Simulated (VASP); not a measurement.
# FeO (I4/mmm) in VASP: a series of runs, part 2 of 2

VASP 6.6.1. The steps go on from the part before.

**3. Single point, PBE, collinear spin, ferromagnetic start**

INCAR reads:

```
SYSTEM = FeO
PREC     = Accurate       ! precision mode
ENCUT    = 350            ! plane-wave cutoff, eV
EDIFF    = 1E-6           ! SCF threshold, eV
ISMEAR   = 0              ! smearing method
SIGMA    = 0.05           ! smearing width, eV
LREAL    = .FALSE.        ! projectors in reciprocal space
LASPH    = .TRUE.         ! aspherical terms in the spheres
NELM     = 100            ! most SCF steps
ALGO     = Normal         ! electronic algorithm
ISIF     = 2              ! what is computed and relaxed
LWAVE    = .FALSE.        ! write WAVECAR
LCHARG   = .FALSE.        ! write CHGCAR
ISPIN    = 2              ! spin polarisation
MAGMOM   = 3 0            ! initial moments
LORBIT   = 11             ! projections on sites
LMAXMIX  = 4              ! l up to which the mixer works
GGA      = PE             ! functional
ADDGRID  = .FALSE.
```

KPOINTS reads:

```
Automatic mesh
0
G
  6 6 6
  0 0 0
```

POSCAR reads:

```
FeO
1.0
   -1.6021034130      1.6021034130      2.0833922500
    1.6021034130     -1.6021034130      2.0833922500
    1.6021034130      1.6021034130     -2.0833922500
Fe O
1 1
Direct
    0.0000000000      0.0000000000      0.0000000000
    0.5000000000      0.5000000000      0.0000000000
```

Potentials or basis: VASP PAW PBE potentials, release 64 (Fe, O).

Started as:

```sh
$ cat potpaw_PBE.64/Fe/POTCAR potpaw_PBE.64/O/POTCAR > POTCAR
$ mpirun -np 1 vasp_std > vasp.out
```

OUTCAR:

```text
SYSTEM = FeO
   PREC = Accurate
   ENCUT = 350
   EDIFF = 1E-6
   ISMEAR = 0
   LREAL = .FALSE.
   LASPH = .TRUE.
   NELM = 100
   ISIF = 2
   ISPIN = 2
   LORBIT = 11
   GGA = PE

 Found     30 irreducible k-points:

 Following reciprocal coordinates:
            Coordinates               Weight
  0.000000  0.000000  0.000000      1.000000
  0.166667  0.000000 -0.000000      8.000000
  0.333333 -0.000000  0.000000      8.000000
  0.500000  0.000000 -0.000000      4.000000
  0.166667  0.166667  0.000000      8.000000
  0.333333  0.166667  0.000000     16.000000
   k-points           NKPTS =     30   k-points in BZ     NKDIM =     30   number of bands    NBANDS=     13
   number of dos      NEDOS =    301   number of ions     NIONS =      2
   total plane-waves  NPLWV =   8000
   dimension x,y,z NGX =    20 NGY =   20 NGZ =   20
   dimension x,y,z NGXF=    40 NGYF=   40 NGZF=   40
   ions per type =               1   1
   NGX,Y,Z   is equivalent  to a cutoff of  10.80, 10.80, 10.80 a.u.
   NGXF,Y,Z  is equivalent  to a cutoff of  21.60, 21.60, 21.60 a.u.
 SYSTEM =  FeO
   PREC   = accura    normal or accurate (medium, high low for compatibility)
   ISTART =      0    job   : 0-new  1-cont  2-samecut
   ICHARG =      2    charge: 1-file 2-atom 10-const
   ISPIN  =      2    spin polarized calculation?
   LNONCOLLINEAR =      F non collinear calculations
   LSORBIT =      F    spin-orbit coupling
   LASPH  =      T    aspherical Exc in radial PAW
   ENCUT  =  350.0 eV  25.72 Ry    5.07 a.u.   4.70  4.70  4.70*2*pi/ulx,y,z
   NELM   =    100;   NELMIN=  2; NELMDL= -5     # of ELM steps
   EDIFF  = 0.1E-05   stopping-criterion for ELM
   LREAL  =      F    real-space projection
   EDIFFG = 0.1E-04   stopping-criterion for IOM
   NSW    =      0    number of steps for IOM
   IBRION =     -1    ionic relax: 0-MD 1-quasi-New 2-CG
   NFREE  =      0    steps in history (QN), initial steepest desc. (CG)
   ISIF   =      2    stress and relaxation
   ISYM   =      2    0-nonsym 1-usesym 2-fastsym
   POTIM  = 0.5000    time-step for ionic-motion
   TEBEG  =    0.0;   TEEND  =   0.0 temperature during run
   PSTRESS=    0.0 pullay stress
   NELECT =      14.0000    total number of electrons
   NUPDOWN=      -1.0000    fix difference up-down
   EMIN   =  10.00;   EMAX   =-10.00  energy-range for DOS
   EFERMI =   0.00;   METHOD = LEGACY
   ISMEAR =     0;   SIGMA  =   0.05  broadening in eV -4-tet -1-fermi 0-gaus
   EFERMI_NEDOS =   21; number of points for ismear=-14 and -15
   IALGO  =     38    algorithm
   IMIX   =      4    mixing-type and parameters
     AMIX     =   0.40;   BMIX     =  1.00
     AMIX_MAG =   1.60;   BMIX_MAG =  1.00
  volume/ion in A,a.u.               =      10.70        72.17
  Fermi-wavevector in a.u.,A,eV,Ry     =   1.421391  2.686039 27.488551  2.020352
  Thomas-Fermi vector in A             =   2.542205
   LORBIT       =     11    0 simple, 1 ext, 2 COOP (PROOUT), +10 PAW based schemes
   GGA     = PE    functional components
   LHFCALC =     F    Hartree Fock is set to
   AEXX    =    0.0000 exact exchange contribution
   IVDW    =     0    specifies the selected vdW correction
   LEPSILON=     F    determine dielectric tensor
   LRPA    =     F    only Hartree local field effects (RPA)
 spin polarized calculation
 Gauss-broadening in eV      SIGMA  =   0.05
  energy-cutoff  :      350.00
  volume of cell :       21.39
 maximum number of plane-waves:       330
   NGX =  9   NGY =  9   NGZ =  9

 number of electron      13.9999993 magnetization       4.0092055

 Free energy of the ion-electron system (eV)
  ---------------------------------------------------
  ext. energy  EPLUGINS =         0.00000000
  ---------------------------------------------------
  free energy    TOTEN  =       -14.90375554 eV

  energy without entropy =      -14.89992361  energy(sigma->0) =      -14.90183957

 E-fermi :   5.5041     XC(G=0): -11.7944

 val. band max:        5.5002886048   @ k =  -0.1667   0.1667   0.0000
 cond. band min:       5.5063724978   @ k =  -0.3333   0.5000   0.1667
 fundamental gap:      0.0060838930
 Fermi energy:         5.5040983107

 spin component 1

 k-point     1 :       0.0000    0.0000    0.0000
  band No.  band energies     occupation
      1     -14.7919      1.00000
      2       1.5798      1.00000
      3       1.5798      1.00000
      4       1.7029      1.00000
      5       1.7346      1.00000
      6       1.8558      1.00000
      7       1.9424      1.00000
      8       1.9424      1.00000
      9       1.9527      1.00000
     10       5.3522      0.99999
     11      20.8289      0.00000
     12      22.0389      0.00000
     13      22.0389      0.00000

 k-point     2 :       0.1667    0.0000   -0.0000
  band No.  band energies     occupation
      1     -14.5582      1.00000
      2      -0.0069      1.00000
      3       0.4136      1.00000
      4       0.5036      1.00000
      5       1.8044      1.00000
      6       1.9637      1.00000
      7       2.2292      1.00000
      8       3.2100      1.00000
      9       3.4265      1.00000
     10       6.8922      0.00000
     11      17.4407      0.00000
[... 51 lines left out ...]
 k-point     6 :       0.3333    0.1667    0.0000
  band No.  band energies     occupation
      1     -13.8264      1.00000
      2      -2.2723      1.00000
      3      -0.8134      1.00000
      4      -0.6070      1.00000
      5       2.2903      1.00000
      6       2.3265      1.00000
      7       2.9114      1.00000
      8       3.6194      1.00000
      9       5.0691      1.00000
     10      10.3876      0.00000
     11      13.7089      0.00000
     12      15.5653      0.00000
     13      19.0800      0.00000

 [... further k-points ...]

 spin component 2

 k-point     1 :       0.0000    0.0000    0.0000
  band No.  band energies     occupation
      1     -14.2712      1.00000
      2       2.1694      1.00000
      3       2.5085      1.00000
      4       2.5085      1.00000
      5       4.7854      1.00000
      6       4.7854      1.00000
      7       5.0211      1.00000
      8       5.2605      1.00000
      9       5.6390      0.00007
     10       6.6093      0.00000
     11      20.7832      0.00000
     12      22.8877      0.00000
     13      22.9672      0.00000

 k-point     2 :       0.1667    0.0000   -0.0000
  band No.  band energies     occupation
      1     -14.0350      1.00000
      2       0.7963      1.00000
      3       1.7129      1.00000
      4       1.8954      1.00000
      5       5.0721      1.00000
      6       5.1247      1.00000
      7       5.1674      1.00000
      8       6.2797      0.00000
      9       6.3074      0.00000
     10       7.8913      0.00000
     11      18.1641      0.00000
[... 51 lines left out ...]
 k-point     6 :       0.3333    0.1667    0.0000
  band No.  band energies     occupation
      1     -13.2891      1.00000
      2      -1.4837      1.00000
      3       0.4871      1.00000
      4       0.6826      1.00000
      5       5.5152      0.37639
      6       5.9009      0.00000
      7       6.0675      0.00000
      8       6.7637      0.00000
      9       8.1375      0.00000
     10      11.1777      0.00000
     11      14.7113      0.00000
     12      16.5416      0.00000
     13      20.0756      0.00000

 [... further k-points ...]

------------------------ aborting loop because EDIFF is reached ----------------------------------------

  FORCE on cell =-STRESS in cart. coord.  units (eV):
  Direction    XX          YY          ZZ          XY          YZ          ZX
  --------------------------------------------------------------------------------------
  -------------------------------------------------------------------------------------
  Total       -3.2789016     -3.2789016     -2.6277854      0.0000000      0.0000000      0.0000000
  in kB     -245.5991375   -245.5991375   -196.8286652      0.0000000      0.0000000      0.0000000
  external PRESSURE =    -229.3423134 kB  Pullay stress =       0.0000000 kB

 VOLUME and BASIS-vectors are now :
 -----------------------------------------------------------------------------
  energy-cutoff  :      350.00
  volume of cell :       21.39
      direct lattice vectors                 reciprocal lattice vectors
    -1.602103413  1.602103413  2.083392250     0.000000000  0.312089717  0.239993213
     1.602103413 -1.602103413  2.083392250     0.312089717  0.000000000  0.239993213
     1.602103413  1.602103413 -2.083392250     0.312089717  0.312089717  0.000000000

 POSITION                                       TOTAL-FORCE (eV/Angst)
 -----------------------------------------------------------------------------------
      0.00000      0.00000      0.00000         0.000000     -0.000000      0.000000
      0.00000      0.00000      2.08339         0.000000      0.000000     -0.000000
 -----------------------------------------------------------------------------------
    total drift:                               -0.000000     -0.000000      0.000000

  FREE ENERGIE OF THE ION-ELECTRON SYSTEM (eV)
  ---------------------------------------------------
  free  energy   TOTEN  =       -14.9037555401 eV

  energy  without entropy=      -14.8999236097  energy(sigma->0) =      -14.90183957

 total charge

# of ion       s       p       d       tot
------------------------------------------
    1        0.279   0.326   6.042   6.648
    2        1.612   3.445   0.000   5.057
--------------------------------------------------
tot          1.891   3.771   6.042  11.705

 magnetization (x)

# of ion       s       p       d       tot
------------------------------------------
    1        0.032   0.020   3.572   3.624
    2        0.029   0.269   0.000   0.297
--------------------------------------------------
tot          0.061   0.288   3.572   3.921
```

It took 14 s on 1 thread of Intel Xeon Platinum 8488C (Sapphire Rapids), shared host; peak memory 0.13 GiB.

The run converged, but a check on its numbers failed (symmetry, net force, bounds or a known fault of this set-up), so they aren't taken as properties of the crystal.

Caveat: the k mesh is coarse (spacing up to 0.46 Å⁻¹), so the values aren't converged; the cutoff lies under the usual one of these potentials, so the numbers hold a large basis-set error; a cell with one magnetic atom can't hold antiferromagnetic order, which such compounds often take; semilocal functionals often make such compounds metallic where correlation or magnetic order opens a gap, which also shifts bond lengths.

**4. Single point, PBE, collinear spin, ferromagnetic start**

INCAR, as its differences from that of step 3:

```diff
@@ -2,3 +2,3 @@
 PREC     = Accurate       ! precision mode
-ENCUT    = 350            ! plane-wave cutoff, eV
+ENCUT    = 400            ! plane-wave cutoff, eV
 EDIFF    = 1E-6           ! SCF threshold, eV
```

KPOINTS is that of step 3.

POSCAR is that of step 3.

Started as:

```sh
$ cat potpaw_PBE.64/Fe/POTCAR potpaw_PBE.64/O/POTCAR > POTCAR
$ mpirun -np 1 vasp_std > vasp.out
```

Run time: 15 s. Hardware: 1 thread of Intel Xeon Platinum 8488C (Sapphire Rapids), shared host; peak memory 0.13 GiB.

The run converged, but some of its settings lie outside the range that counts as converged, so its numbers aren't taken as properties of the crystal.

Results:

```yaml
Free_energy: -14.8737 eV
Band_gap_on_the_k_mesh: none (metal or under the smearing width)
Net_moment: 4.01 μB per cell
Site_moments: Fe +3.62; O +0.30 μB
Valence_electrons_inside_the_program's_atomic_spheres: Fe 6.65; O 5.00
```

Caveat: the k mesh is coarse (spacing up to 0.46 Å⁻¹), so the values aren't converged; the cutoff is under 1.25 times the usual one of these potentials, so pressure, stress and relaxed cells hold a basis-set (Pulay) error; a cell with one magnetic atom can't hold antiferromagnetic order, which such compounds often take; semilocal functionals often make such compounds metallic where correlation or magnetic order opens a gap, which also shifts bond lengths.

**5. Single point, PBE, collinear spin, ferromagnetic start**

INCAR, as its differences from that of step 4:

```diff
@@ -2,3 +2,3 @@
 PREC     = Accurate       ! precision mode
-ENCUT    = 400            ! plane-wave cutoff, eV
+ENCUT    = 300            ! plane-wave cutoff, eV
 EDIFF    = 1E-6           ! SCF threshold, eV
```

KPOINTS reads:

```
Automatic mesh
0
G
  7 7 7
  0 0 0
```

POSCAR is that of step 4.

Started as:

```sh
$ cat potpaw_PBE.64/Fe/POTCAR potpaw_PBE.64/O/POTCAR > POTCAR
$ mpirun -np 1 vasp_std > vasp.out
```

Wall time 17 s (1 thread of Intel Xeon Platinum 8488C (Sapphire Rapids), shared host); peak memory 0.13 GiB.

The run converged, but a check on its numbers failed (symmetry, net force, bounds or a known fault of this set-up), so they aren't taken as properties of the crystal.

Caveat: the k mesh is coarse (spacing up to 0.40 Å⁻¹), so the values aren't converged; the cutoff lies under the usual one of these potentials, so the numbers hold a large basis-set error; the pressure on the cell as given is tens of GPa; a cell with one magnetic atom can't hold antiferromagnetic order, which such compounds often take; semilocal functionals often make such compounds metallic where correlation or magnetic order opens a gap, which also shifts bond lengths.

**6. Single point, PBE, collinear spin, ferromagnetic start**

INCAR, as its differences from that of step 5:

```diff
@@ -2,3 +2,3 @@
 PREC     = Accurate       ! precision mode
-ENCUT    = 300            ! plane-wave cutoff, eV
+ENCUT    = 600            ! plane-wave cutoff, eV
 EDIFF    = 1E-6           ! SCF threshold, eV
```

KPOINTS reads:

```
Automatic mesh
0
G
  5 5 5
  0 0 0
```

POSCAR is that of step 5.

Potentials or basis: VASP PAW PBE potentials, release 64 (Fe, O).

Started as:

```sh
$ cat potpaw_PBE.64/Fe/POTCAR potpaw_PBE.64/O/POTCAR > POTCAR
$ mpirun -np 1 vasp_std > vasp.out
```

It took 28 s on 1 thread of Intel Xeon Platinum 8488C (Sapphire Rapids), shared host; peak memory 0.17 GiB.

These settings aren't checked as converged: the numbers below hold their error.

What came out:

```yaml
Free_energy: -14.8769 eV
Pressure: -8.9 GPa
Band_gap_on_the_k_mesh: none (metal or under the smearing width)
Net_moment: 4.02 μB per cell
Site_moments: Fe +3.63; O +0.30 μB
Valence_electrons_inside_the_program's_atomic_spheres: Fe 6.66; O 4.96
```

Caveat: the k mesh is coarse (spacing up to 0.55 Å⁻¹), so the values aren't converged; a cell with one magnetic atom can't hold antiferromagnetic order, which such compounds often take; semilocal functionals often make such compounds metallic where correlation or magnetic order opens a gap, which also shifts bond lengths.

**7. The reference run**

An earlier run on the cell as given: functional PBE; potentials or basis VASP PAW PBE potentials, release 64 (Fe, O); cutoff 520 eV; k mesh 12 × 12 × 12; occupations fermi-dirac, width 0.05 eV; collinear spin, ferromagnetic start; starting moments [3.0, 0.0] μB.

- Pressure: -8.7 GPa
- Band gap on the k mesh: none (metal or under the smearing width)
- Net moment: 4.00 μB per cell
- Site moments: Fe +3.62; O +0.29 μB
- Valence electrons inside the program's atomic spheres: Fe 6.66; O 4.97
